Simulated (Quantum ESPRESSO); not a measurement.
The system is MnAu.

```xyz
2
Lattice="3.2078 0.0000 0.0000 0.0000 3.2078 0.0000 0.0000 0.0000 3.2078" Properties=species:S:1:pos:R:3 pbc="T T T"
Au    0.0000    0.0000    0.0000
Mn    1.6039    1.6039    1.6039
```

The cell comes from a database or a generator and needn't be the stable form of this composition.

Base run:

```yaml
Program: Quantum ESPRESSO 7.5
Functional: PBEsol
Potentials_or_basis: GBRV 1.5 PBEsol
Cutoff: 612 eV
Density_cutoff: 4898 eV
k_mesh: 8 × 8 × 8
Occupations: fermi-dirac, width 0.05 eV
Spin: collinear spin, ferromagnetic start
Starting_moments: "[0.0, 4.0] μB"
```

Its results: band gap on the k mesh none (metal or under the smearing width); pressure -6.1 GPa; net moment 4.09 μB per cell; site moments Au +0.08; Mn +3.91 μB.

Problem. The run is repeated on the same cell with these changes: hubbard terms from none to Au d U = 4 eV, Mn d U = 4 eV. What comes out?

Solution. Band gap on the k mesh none (metal or under the smearing width); pressure 7.3 GPa; net moment 4.70 μB per cell; site moments Au +0.06; Mn +4.47 μB.

Caveats: the U is typed as a test and isn't derived for this compound (some runs).

Wall times with 2 atoms in the input: PBEsol single point, 14 s; PBEsol+U single point, 14 s. They ran on 2 MPI ranks of AMD EPYC 9R45 (Zen 5). This isn't a like-for-like benchmark. The hosts were shared with other jobs, which can slow a run.
